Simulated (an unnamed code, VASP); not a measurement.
**Cross-check of GeSb2Te4 between VASP and the unnamed code**

Wanted: the spread between two codes on one cell, functional and k mesh. The cell is taken from a series of runs on this material, whose earlier steps may have relaxed, scaled, displaced or heated it; both programs get it as it stands.

Program: the unnamed code. Level of theory: plane waves, with VASP 6.6.1 beside it; PBE. Results are calculated unless marked as measured.

## 1. The starting structure

Symmetry: R3m, No. 160, trigonal system. Conventional cell: a = 4.266 Å, b = 4.266 Å, c = 41.274 Å, α = 90.00°, β = 90.00°, γ = 120.00°. Ge has 6 Te at 2.84 to 3.24 Å nearest. Nearest to Sb lie 6 Te at 3.00 to 3.20 Å. Sb has 6 Te at 3.02 to 3.15 Å nearest. Nearest to Te lie 3 Ge at 2.84 Å. Te has 3 Sb at 3.00 Å nearest. Nearest to Te lie 6 Sb at 3.15 to 3.20 Å. Farther neighbours and most contacts between anions are not listed.

## 2. The unnamed code: single point, PBE, pair 1

The unnamed code runs on its PAW soft_1 files.

A single point takes one fixed geometry, so differences don't come from the geometry; what else differs is listed under the comparison.

input.yaml reads:

```yaml
crystal:
  lattice:
    - [2.1331827799, 1.2315936522, 13.7581105911]
    - [-2.1331827799, 1.2315936522, 13.7581105911]
    - [0.0, -2.4631873044, 13.7581105911]
  atoms:
    - { symbol: Ge, position: [0.5705565422, 0.5705565422, 0.5705565422] }
    - { symbol: Sb, position: [0.4274705716, 0.4274705716, 0.4274705716] }
    - { symbol: Sb, position: [0.99714809, 0.99714809, 0.99714809] }
    - { symbol: Te, position: [0.8696388707, 0.8696388707, 0.8696388707] }
    - { symbol: Te, position: [0.1356618745, 0.1356618745, 0.1356618745] }
    - { symbol: Te, position: [0.7113975075, 0.7113975075, 0.7113975075] }
    - { symbol: Te, position: [0.2881255435, 0.2881255435, 0.2881255435] }
kpoints:
  mp_grid: { grid: [6, 6, 6] }
  band_path:
    path:
      - [0.0, 0.0, 0.0]
      - [0.5, 0.5, 0.5]
      - [0.82799106, 0.17200894, 0.5]
      - [0.5, -0.17200894, 0.17200894]
      - [0.5, 0.0, 0.0]
      - [0.33600447, -0.33600447, 0.0]
      - [0.66399553, 0.0, 0.33600447]
      - [0.5, 0.0, 0.5]
      - [0.1, 0.0, 0.0]
      - [0.532799106, 0.467200894, 0.5]
      - [0.033600447, -0.033600447, 0.0]
    npoints: 1
hamiltonian:
  xc: pbe
  pseudopotentials: { kind: paw, paw: { folder: soft_1 } }
scf:
  occupations: { method: fermi_dirac, width: 0.02 }
  n_extra_bands: 6
output:
  eigenvalues: true
  forces: true
  stress: true
  write_density: true
  write_potential: true
  elf: true
  volumetric_format: npy
```

Launch:

```sh
$ dft run input.yaml --threads 2 --pin off --max-ram 92160MiB --backend cuda --events-out ev --progress --plain --runs-dir out --devices 1 --max-vram 13GiB
```

Numbers of over 12 decimals in the logs are rounded to 6 here.

What it wrote:

```text
basis.fft_grid_basis auto: the FFT boxes are laid along the combinations [[1, -1, 0], [0, 1, 0], [0, -1, 1]] of the cell's own vectors, 4.266, 13.977 and 4.266 Å long. The dense box has 30×96×30 points. Along the cell's own vectors, as sized, it would have 96×96×96, 10.24 times as many. Of the 6 symmetry operations that the crystal satisfies within crystal.symmetry.tolerance (time reversal apart; of a slab, those tha [...]
scf.n_extra_bands = 6 over 54 filled bands (N_el = 108.0): the run solves 60 bands
GPUs: using 1 of 1 available (devices: 1).
Engine: dft, x86_64-unknown-linux-gnu
Pseudopotentials: kind: paw
Pseudopotential: Ge, paw, valence charge 14, recommended cutoff 420 eV (normal), soft_1/Ge.paw
Pseudopotential: Sb, paw, valence charge 15, recommended cutoff 420 eV (normal), soft_1/Sb.paw
Pseudopotential: Te, paw, valence charge 16, recommended cutoff 420 eV (normal), soft_1/Te.paw
Functional definition: PBE
  parameter kappa = 0.804
  parameter beta = 0.066725
  exchange = pbe_x(kappa = kappa, mu = beta*pi^2/3)
  correlation = pbe_c(beta = beta)
device memory: the entry about to start is reckoned to put 3.8 GiB on a device that reports 47.6 GiB free (of which the cap on the GPU budget leaves the run 13.0 GiB)
GPU FFT provider: cuFFT
GPU libraries: cuBLAS 13.8.2, cuFFT 12.4.0, cuSOLVER 12.3.4
Crystal: 7 atoms, lattice volume = 216.873 Å³
Basis set: ecut = 420 eV, 4251 PW (Γ), FFT grids on a1−a2, a2, −a2+a3, exchange–correlation on 60×192×60 points (8 copies of the dense FFT grid, shifted against one another)
Bands: 60, of which v1, the nominal top of the filled ones, is band 54 counted from 1 (53 counted from 0)
Symmetry: 6 space group operations
Space group: R3m (ITA 160), of the structure as read, at distance tolerance 6.0e-5 Å
k-points: 32 of 216 (time reversal used)
Non-local potential: Ge, projectors of the file, l = 0: 2, l = 1: 2, l = 2: 3, l = 3: 1
Non-local potential: Sb, projectors of the file, l = 0: 2, l = 1: 2, l = 2: 2, l = 3: 1
Non-local potential: Te, projectors of the file, l = 0: 2, l = 1: 2, l = 2: 2, l = 3: 1
PAW form: soft (Blöchl's): semilocal exchange-correlation on the pseudo side does not see the compensation charge
PAW one-centre angular grid: Ge, 590 points (default); XC on 64 Gauss nodes
PAW one-centre angular grid: Sb, 590 points (default); XC on 64 Gauss nodes
PAW one-centre angular grid: Te, 590 points (default); XC on 64 Gauss nodes
Initial density: superposition of atomic densities (chi_scale 0.1, normalization cell, long waves kept (reshape's long-wave potential 0.10 eV rms))
Initial wavefunctions: pseudopotential atomic-orbital guess
GPU buffer pool allocated for 86400 grid points (all kernels)
GPU transforms: local potential and band sums: pruned to the plane-wave sphere, on 30×96×30
Functional: x = pbe(κ = 0.804, μ = 0.219515), c = pbe(β = 0.066725)
SCF iter   1: F=—  HF=-45185.274309 eV  |F-HF|=—  |Δ(HF+E_count)|=         —  Δρ=1.52e-2  dr2=1.90e0  ethr=3.10e-3  ⟨swp⟩=6.5  Hψ=7466  notcnv=0
preconditioner: auto → Resta (q_TF=auto, 2.429 Å⁻¹)  ε∞=5.5  [insulator: Δε(μ)=0.364 eV  Ē_g=7.296 eV  σ=0.020 eV  W_gap=1.00  n_scr=58 (ndim 8)  ℏωp=15.5 eV  f_vac=0.006  D(μ)=0.00/eV (n_scr^D=0)  ε∞_Penn≈5.5]
SCF iter   2: F=—  HF=-45185.110203 eV  |F-HF|=—  |Δ(HF+E_count)|=   1.64e-1  Δρ=8.89e-3  dr2=3.27e-1  ethr=1.76e-3  ⟨swp⟩=2.7  Hψ=2496  notcnv=0  defer=37
SCF iter   3: F=—  HF=-45185.090215 eV  |F-HF|=—  |Δ(HF+E_count)|=   2.00e-2  Δρ=5.11e-3  dr2=9.17e-2  ethr=3.02e-4  ⟨swp⟩=2.9  Hψ=2412  notcnv=0  defer=39
SCF iter   4: F=—  HF=-45185.088771 eV  |F-HF|=—  |Δ(HF+E_count)|=   1.44e-3  Δρ=1.17e-3  dr2=7.63e-3  ethr=8.49e-5  ⟨swp⟩=2.6  Hψ=2298  notcnv=0  defer=39
SCF iter   5: F=—  HF=-45185.089566 eV  |F-HF|=—  |Δ(HF+E_count)|=   7.95e-4  Δρ=5.19e-4  dr2=6.00e-3  ethr=7.07e-6  ⟨swp⟩=2.4  Hψ=2589  notcnv=0  defer=36
SCF iter   6: F=—  HF=-45185.089604 eV  |F-HF|=—  |Δ(HF+E_count)|=   3.73e-5  Δρ=2.25e-4  dr2=2.94e-4  ethr=5.56e-6  ⟨swp⟩=2.0  Hψ=2091  notcnv=0  defer=36
SCF iter   7: F=—  HF=-45185.089824 eV  |F-HF|=—  |Δ(HF+E_count)|=   2.21e-4  Δρ=8.09e-5  dr2=2.63e-5  ethr=2.73e-7  ⟨swp⟩=2.0  Hψ=2649  notcnv=0  defer=36
SCF iter   8: F=—  HF=-45185.090083 eV  |F-HF|=—  |Δ(HF+E_count)|=   2.58e-4  Δρ=3.07e-5  dr2=2.46e-6  ethr=2.43e-8  ⟨swp⟩=2.0  Hψ=2675  notcnv=0  defer=36
SCF iter   9: F=—  HF=-45185.090083 eV  |F-HF|=—  |Δ(HF+E_count)|=   3.47e-7  Δρ=1.15e-5  dr2=3.25e-7  ethr=2.28e-9  ⟨swp⟩=2.0  Hψ=2958  notcnv=0  defer=36
SCF iter  10: F=-45185.090083 eV  HF=-45185.090083 eV  |F-HF|=7.86e-8  |Δ(HF+E_count)|=   2.96e-7  Δρ=4.39e-6  dr2=4.88e-8  ethr=9.26e-11  ⟨swp⟩=15.6  Hψ=18355  notcnv=0
SCF 1 converged in 10 iterations: F = -45185.090083 eV  dr2 = 4.88e-8
  greatest PAW one-centre occupation: 0.998 electrons in one spin orbital (limit 2), on the Ge atom at site 0 (counted from 0), in its partial waves of l = 2
device memory: the entry about to start is reckoned to put 2.6 GiB on a device that reports 47.4 GiB free (of which the cap on the GPU budget leaves the run 13.0 GiB)
NSCF: frozen V_eff on 11 k-points
SCF converged after 10 iterations
Free energy (F): -45185.090083 eV
Harris-Foulkes:  -45185.090083 eV  (|F-HF|=7.86e-8)
Internal energy: -45185.090074 eV  (E = F + TS)
E sigma→0 (E₀):  -45185.090079 eV
Entropy (-TS):   -0.000009 eV (-0.001 meV/atom)
Fermi energy:    9.454594 eV
--- Per-component energies (eV) ---
  E_band       = -1525.181426
  E_kinetic    = 1101.334202
  E_local      = -11910.362169  (includes V_loc(G=0)·N_el)
  E_nonlocal   = 1251.143069
  E_hartree    = 5626.337294
  E_xc         = -760.111281
  E_vxc        = -654.679862  (∫ρ·V_xc dr)
  E_paw        = -29771.656379  (= ΣΔE_a)
  E_vpaw       = -2565.287349  (= ΣTr[D̂ρ^β])
  E_aug_tail   = 0.000645  (compensation charges beyond the density's cutoff)
  E_ewald      = -10721.775456
  E_smearing   = -0.000009  (= −TS)
  E_closure    = -0.000000  (closes the sum)
  Σ components = -45185.090083   (vs F -45185.090083, Δ=0.00e0)
--- Forces (eV/Å), atoms counted from 1 ---
  atom   1  Ge     0.00000000    -0.00000000    -0.00538647
  atom   2  Sb     0.00000000    -0.00000000     0.00464598
  atom   3  Sb     0.00000000    -0.00000000    -0.00544366
  atom   4  Te     0.00000000     0.00000000    -0.00040117
  atom   5  Te     0.00000000    -0.00000000     0.00080806
  atom   6  Te     0.00000000     0.00000000    -0.00192220
  atom   7  Te     0.00000000     0.00000000     0.00771773
  max |Σ_I F_I| component: 1.83e-5 eV/Å
--- Stress (GPa, compression-positive) ---
        1.196174       0.000000       0.000000
        0.000000       1.196174      -0.000000
        0.000000      -0.000000       1.137216
  P = ⅓ Tr σ = 1.1765 GPa (11.765 kbar)
--- Band table (eV; the first three rows and the last of 32) ---
  k-point 0: bands = [... 50 lower, 7.9620, 7.9620, 8.3725, 9.2125, 9.7626, 9.7626, 9.8653, 10.5234, ... 2 higher]
  k-point 1: bands = [... 50 lower, 7.8149, 8.1007, 8.7139, 9.0877, 9.9772, 10.0084, 10.2775, 11.1334, ... 2 higher]
  k-point 2: bands = [... 50 lower, 7.1558, 7.7848, 8.0079, 8.3224, 10.3145, 10.3976, 10.9806, 11.2246, ... 2 higher]
  k-point 31: bands = [... 50 lower, 8.0773, 8.0773, 8.1355, 9.3013, 9.6286, 9.6286, 9.7919, 10.7681, ... 2 higher]
```

It took 10 s on 1 × NVIDIA H100 80GB HBM3 (shared by up to 6 runs) with 2 threads of AMD EPYC 7R13 (Zen 3), shared host; peak memory 1.2 GiB.

## 3. VASP: single point, PBE, pair 1

The same cell, functional, mesh and smearing now go to VASP, with its own data sets.

Lines of VASP's logs that name or quote its potential files are left out.

INCAR reads:

```
SYSTEM = GeSb2Te4
PREC = Accurate
ENCUT = 500
EDIFF = 1E-06
NELM = 120
ISMEAR = -1
SIGMA = 0.02
LREAL = .FALSE.
ALGO = Normal
GGA = PE
NBANDS = 31
LORBIT = 11
LWAVE = .FALSE.
LCHARG = .FALSE.
ISIF = 2
LASPH = .TRUE.
GGA_COMPAT = .FALSE.
EFERMI = MIDGAP
KPAR = 2
```

POSCAR reads:

```
GeSb2Te4
1.0
    2.1331827799      1.2315936522     13.7581105911
   -2.1331827799      1.2315936522     13.7581105911
    0.0000000000     -2.4631873044     13.7581105911
Ge Sb Te
1 2 4
Direct
    0.5705565422      0.5705565422      0.5705565422
    0.4274705716      0.4274705716      0.4274705716
    0.9971480900      0.9971480900      0.9971480900
    0.8696388707      0.8696388707      0.8696388707
    0.1356618745      0.1356618745      0.1356618745
    0.7113975075      0.7113975075      0.7113975075
    0.2881255435      0.2881255435      0.2881255435
```

KPOINTS reads:

```
Automatic mesh
0
Gamma
6 6 6
0 0 0
```

PAW data sets: Ge_d, Sb and Te (PBE family, release 64).

Launch:

```sh
$ mpirun -np 2 vasp_std
```

What it wrote:

```text
[banner, memory and clock lines left out]
running    2 mpi-ranks, on    1 nodes
 distrk:  each k-point on    1 cores,    2 groups
 distr:  one band on    1 cores,    1 groups

 POSCAR found type information on POSCAR GeSbTe
 POSCAR found :  3 types and       7 ions
 LDA part: xc-table for (Slater+PW92), standard interpolation
 POSCAR, INCAR and KPOINTS ok, starting setup
 FFT: planning ... GRIDC
 FFT: planning ... GRID_SOFT
 FFT: planning ... GRID
 WAVECAR not read
 entering main loop
       N       E                     dE             d eps       ncg     rms          rms(c)
DAV:   1     0.353814345370E+03    0.35381E+03   -0.18026E+04  2325   0.174E+03
DAV:   2     0.217361772154E+02   -0.33208E+03   -0.31833E+03  2277   0.422E+02
DAV:   3    -0.237856566485E+02   -0.45522E+02   -0.43555E+02  2431   0.118E+02
DAV:   4    -0.262013344249E+02   -0.24157E+01   -0.23821E+01  2462   0.317E+01
DAV:   5    -0.262889427626E+02   -0.87608E-01   -0.87493E-01  2815   0.609E+00    0.104E+01
DAV:   6    -0.261025203205E+02    0.18642E+00   -0.28567E-01  2825   0.352E+00    0.719E+00
DAV:   7    -0.261299788136E+02   -0.27458E-01   -0.30824E-01  2461   0.320E+00    0.114E+00
DAV:   8    -0.261072792307E+02    0.22700E-01   -0.77131E-02  2413   0.191E+00    0.514E-01
DAV:   9    -0.261062215650E+02    0.10577E-02   -0.21781E-02  2392   0.651E-01    0.426E-01
DAV:  10    -0.261061747104E+02    0.46855E-04   -0.38071E-03  2427   0.258E-01    0.230E-01
DAV:  11    -0.261062924802E+02   -0.11777E-03   -0.66033E-04  2362   0.123E-01    0.964E-02
DAV:  12    -0.261063191183E+02   -0.26638E-04   -0.10588E-04  2512   0.557E-02    0.259E-02
DAV:  13    -0.261063230531E+02   -0.39348E-05   -0.25223E-05  2509   0.240E-02    0.156E-02
DAV:  14    -0.261063235223E+02   -0.46914E-06   -0.48217E-06  2298   0.101E-02
   1 F= -.26106324E+02 E0= -.26106318E+02  d E =-.108447E-04
```

OUTCAR, selected parts (step 3):

```text
ion  position               nearest neighbor table
   1  0.571  0.571  0.571-   4 2.84   4 2.84   4 2.84   7 3.24   7 3.24   7 3.24
   2  0.427  0.427  0.427-   5 3.00   5 3.00   5 3.00   6 3.20   6 3.20   6 3.20
   3  0.997  0.997  0.997-   7 3.02   7 3.02   7 3.02   6 3.15   6 3.15   6 3.15
   4  0.870  0.870  0.870-   1 2.84   1 2.84   1 2.84
   5  0.136  0.136  0.136-   2 3.00   2 3.00   2 3.00
   6  0.711  0.711  0.711-   3 3.15   3 3.15   3 3.15   2 3.20   2 3.20   2 3.20
   7  0.288  0.288  0.288-   3 3.02   3 3.02   3 3.02   1 3.24   1 3.24   1 3.24

  LATTYP: Found a trigonal (rhomboedric) cell.
 ALAT       =    13.9768701337
 COS(alpha) =     0.9534128359

 Subroutine GETGRP returns: Found  6 space group operations
 (whereof  6 operations were pure point group operations)

The static configuration has the point symmetry C_3v.

 Found     32 irreducible k-points:

   k-points           NKPTS =     32   k-points in BZ     NKDIM =     32   number of bands    NBANDS=     31

   dimension x,y,z NGX =   108 NGY =  108 NGZ =  108
   dimension x,y,z NGXF=   216 NGYF=  216 NGZF=  216

   ENCUT  =  500.0 eV  36.75 Ry    6.06 a.u.  25.48 25.48 25.48*2*pi/ulx,y,z

   NELECT =      48.0000    total number of electrons

 k-points in reciprocal lattice and weights: Automatic mesh
   0.00000000  0.00000000  0.00000000       0.005
   0.16666667 -0.00000000 -0.00000000       0.028
   0.33333333 -0.00000000 -0.00000000       0.028
   0.50000000  0.00000000 -0.00000000       0.014
   0.16666667  0.16666667 -0.00000000       0.028
   0.33333333  0.16666667  0.00000000       0.056
   0.50000000  0.16666667  0.00000000       0.056
  -0.33333333  0.16666667  0.00000000       0.056
  -0.16666667  0.16666667  0.00000000       0.028
[...]
-0.33333333  0.50000000  0.33333333       0.028
   0.50000000  0.50000000  0.50000000       0.005

 average (electrostatic) potential at core
       1 -73.0849       2 -87.2387       3 -87.2457       4 -88.1406       5 -88.5307
       6 -88.2829       7 -88.5106

 E-fermi :   6.4775

 k-point     1 :       0.0000    0.0000    0.0000
  band No.  band energies     occupation
    ...
     20       4.8960      2.00000
     21       4.9881      2.00000
     22       4.9881      2.00000
     23       5.3867      2.00000
     24       6.2431      1.99998
     25       6.7883      0.00000
     26       6.7883      0.00000
     27       6.8804      0.00000
     28       7.5470      0.00000
     29       7.5470      0.00000
    ...

 k-point     2 :       0.1667   -0.0000   -0.0000
  band No.  band energies     occupation
    ...
     20       4.6539      2.00000
     21       4.8416      2.00000
     22       5.1263      2.00000
     23       5.7413      2.00000
     24       6.1148      2.00000
     25       7.0043      0.00000
     26       7.0282      0.00000
     27       7.3006      0.00000
     28       8.1495      0.00000
     29       8.2140      0.00000
    ...

 k-point     3 :       0.3333   -0.0000   -0.0000
  band No.  band energies     occupation
    ...
     20       4.1387      2.00000
     21       4.1757      2.00000
     22       4.8118      2.00000
     23       5.0363      2.00000
     24       5.3492      2.00000
     25       7.3321      0.00000
     26       7.4257      0.00000
     27       8.0051      0.00000
     28       8.2458      0.00000
     29       8.4493      0.00000
    ...

  Total        1.5845937      1.5845937      1.5061959      0.0000000      0.0000000      0.0000000
  in kB       11.7063892     11.7063892     11.1272148      0.0000000      0.0000000      0.0000000
  external PRESSURE =      11.5133311 kB  Pullay stress =       0.0000000 kB

  energy-cutoff  :      500.00
  volume of cell :      216.87
      direct lattice vectors                 reciprocal lattice vectors
     2.133182780  1.231593652 13.758110591     0.234391541  0.135326020  0.024228133
    -2.133182780  1.231593652 13.758110591    -0.234391541  0.135326020  0.024228133
     0.000000000 -2.463187304 13.758110591     0.000000000 -0.270652039  0.024228133

 POSITION                                       TOTAL-FORCE (eV/Angst)
 -----------------------------------------------------------------------------------
      0.00000      0.00000     23.54934         0.000000      0.000000      0.007335
      0.00000      0.00000     17.64356         0.000000      0.000000     -0.022917
      0.00000      0.00000     41.15662         0.000000      0.000000      0.008481
      0.00000      0.00000     35.89376         0.000000      0.000000     -0.013791
      0.00000      0.00000      5.59935         0.000000      0.000000      0.022073
      0.00000      0.00000     29.36246         0.000000     -0.000000      0.001300
      0.00000      0.00000     11.89219         0.000000      0.000000     -0.002481
 -----------------------------------------------------------------------------------
    total drift:                                0.000000     -0.000000      0.000092

  FREE ENERGIE OF THE ION-ELECTRON SYSTEM (eV)
  ---------------------------------------------------
  free  energy   TOTEN  =       -26.1063235223 eV

  energy  without entropy=      -26.1063126775  energy(sigma->0) =      -26.10631810

 total charge
# of ion       s       p       d       tot
------------------------------------------
    1        1.304   0.819  10.007  12.130
    2        1.287   0.978   0.048   2.313
    3        1.293   0.971   0.049   2.313
    4        1.396   1.918   0.028   3.342
    5        1.416   1.876   0.031   3.323
    6        1.396   1.934   0.032   3.361
    7        1.401   1.903   0.036   3.341
--------------------------------------------------
tot          9.493  10.398  10.231  30.122

[... 3 further parts left out ...]
```

The run ends at a pressure of 1.15 GPa, with forces up to 0.023 eV/Å.

## 4. Comparison

Known differences besides the potentials themselves: the data sets hold 108 valence electrons in the unnamed code (on its PAW soft_1 files) and 48 in VASP; the cutoff is 420 eV in the unnamed code and 500 eV in VASP. Total energies have different zeros and are not compared.

Both answers:

```csv
quantity,unnamed code,VASP,difference
pressure (GPa),1.18,1.15,+0.03
gap on the k mesh (eV),0.299,0.295,+0.004
```

The largest component of a force difference here is 28 meV/Å. A gap on the mesh is an upper bound, since the band edges may lie between its points.

[end of part 1 of 2]

[Lines on the potential files, build, host, timing and source positions are cut from VASP's logs without a mark.]

[Logs are printed without paths, hosts, clocks, repeated set-up lines and the standing remarks that a program may print on its own settings, such as how far it seeks lower states.]

[Hosts, paths, dates, database ids (printed as entryN), source tags and the programs' standing remarks are cut or masked in the printed files.]

[VASP runs that did not converge can be left out without a line of their own.]
